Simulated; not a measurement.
A first try at a conversion between chain and input file of MgTi2S4, space group Fd-3m, using the program through its Python package.

The script reads `mgti2s4.xyz`:
```text
14
Lattice="0.0 5.179177 5.179177 5.179177 0.0 5.179177 5.179177 5.179177 0.0" Properties=species:S:1:pos:R:3 pbc="T T T"
Mg    0.00000000    0.00000000    0.00000000
Mg    2.58958850    2.58958850    2.58958850
Ti    6.47397125    6.47397125    6.47397125
Ti    6.47397125    3.88438275    3.88438275
Ti    3.88438275    6.47397125    3.88438275
Ti    3.88438275    3.88438275    6.47397125
S     8.96748602    8.96748602    8.96748602
S     3.98045648    6.37789752    6.37789752
S     6.37789752    6.37789752    3.98045648
S     6.37789752    3.98045648    6.37789752
S     6.57004498    6.57004498    8.96748602
S     6.57004498    8.96748602    6.57004498
S     3.98045648    3.98045648    3.98045648
S     8.96748602    6.57004498    6.57004498
```

Script `convert.py`:
```python
# -*- coding: utf-8 -*-
"""Chain to YAML and back, for MgTi2S4."""

from dataclasses import dataclass
from pathlib import Path

import dft


@dataclass
class RunConfig:
    xc: str = "pbesol"
    smearing: str = "fermi_dirac"
    width_ev: float = 0.1


cfg = RunConfig()

mgti2s4 = dft.Crystal.from_extxyz("mgti2s4.xyz")

base = (
    mgti2s4.calculation()
    .functional(cfg.xc)
    .basis(35 * dft.Ry)
    .kpoints(4)
    .occupations(cfg.smearing, width=cfg.width_ev)
    .pseudopotentials("gth")
    .relax(cell=True, pressure=1)
)
Path("written.yaml").write_text(base.to_yaml())
back = dft.Calculation.from_yaml("written.yaml")
print(back.to_python())
print("same input:", back.to_yaml() == base.to_yaml())
```

`python convert.py` gives:
```text
Traceback (most recent call last):
  File "convert.py", line 27, in <module>
    .pseudopotentials("gth")
     ~~~~~~~~~~~~~~~~^^^^^^^
  ...
dft.errors.InputError: .pseudopotentials('gth'): not one of nc, nc_fr, paw, paw_fr, all_electron  [hamiltonian.pseudopotentials.kind]
```
(Library frames cut from the traceback.)

Find the fault and give the corrected script.

The fault: that kind of potential isn't served. The correction:

```diff
--- before
+++ after
@@ -26,3 +26,2 @@
     .occupations(cfg.smearing, width=cfg.width_ev)
-    .pseudopotentials("gth")
     .relax(cell=True, pressure=1)
```

After the fix:

```console
$ python convert.py
(
    az.Lattice.of(((0.0, 5.179177, 5.179177), (5.179177, 0.0, 5.179177), (5.179177, 5.179177, 0.0)))
    .atom("Mg", (0.0, 0.0, 0.0))
    .atom("Mg", (0.25, 0.25, 0.25))
    .atom("Ti", (0.625, 0.625, 0.625))
    .atom("Ti", (0.12499999999999997, 0.625, 0.625))
    .atom("Ti", (0.625, 0.12499999999999997, 0.625))
    .atom("Ti", (0.625, 0.625, 0.12499999999999997))
    .atom("S", (0.8657250003234105, 0.8657250003234105, 0.8657250003234105))
    .atom("S", (0.8471750009702315, 0.3842749996765895, 0.3842749996765895))
    .atom("S", (0.3842749996765895, 0.3842749996765895, 0.8471750009702315))
    .atom("S", (0.3842749996765895, 0.8471750009702315, 0.3842749996765895))
    .atom("S", (0.8657250003234105, 0.8657250003234105, 0.4028249990297685))
    .atom("S", (0.8657250003234105, 0.4028249990297685, 0.8657250003234105))
    .atom("S", (0.3842749996765895, 0.3842749996765895, 0.3842749996765895))
    .atom("S", (0.4028249990297685, 0.8657250003234105, 0.8657250003234105))
    .calculation()
    .basis(cutoff=476.19925930478996)
    .kpoints(4, 4, 4)
    .functional("pbesol")
    .occupations(method="fermi_dirac", width=0.1)
    .relax(cell=True, pressure=1.0)
)

same input: True
```

It writes `written.yaml`:
```yaml
crystal:
  lattice:
    - [0.0, 5.179177, 5.179177]
    - [5.179177, 0.0, 5.179177]
    - [5.179177, 5.179177, 0.0]
  atoms:
    - { symbol: Mg, position: [0.0, 0.0, 0.0] }
    - { symbol: Mg, position: [0.25, 0.25, 0.25] }
    - { symbol: Ti, position: [0.625, 0.625, 0.625] }
    - { symbol: Ti, position: [0.12499999999999997, 0.625, 0.625] }
    - { symbol: Ti, position: [0.625, 0.12499999999999997, 0.625] }
    - { symbol: Ti, position: [0.625, 0.625, 0.12499999999999997] }
    - { symbol: S, position: [0.8657250003234105, 0.8657250003234105, 0.8657250003234105] }
    - { symbol: S, position: [0.8471750009702315, 0.3842749996765895, 0.3842749996765895] }
    - { symbol: S, position: [0.3842749996765895, 0.3842749996765895, 0.8471750009702315] }
    - { symbol: S, position: [0.3842749996765895, 0.8471750009702315, 0.3842749996765895] }
    - { symbol: S, position: [0.8657250003234105, 0.8657250003234105, 0.4028249990297685] }
    - { symbol: S, position: [0.8657250003234105, 0.4028249990297685, 0.8657250003234105] }
    - { symbol: S, position: [0.3842749996765895, 0.3842749996765895, 0.3842749996765895] }
    - { symbol: S, position: [0.4028249990297685, 0.8657250003234105, 0.8657250003234105] }
basis:
  ecutwfc: 476.19925930478996
kpoints:
  mp_grid:
    grid: [4, 4, 4]
hamiltonian:
  xc: pbesol
scf:
  occupations:
    method: fermi_dirac
    width: 0.1
relax:
  cell:
    p_target: 1.0
```

The input is only written out: it wasn't run, and its settings aren't tested. The structure comes from a database and needn't be a stable phase.

(A comment or docstring line of the script was reworded after the run, the code is as it ran.)
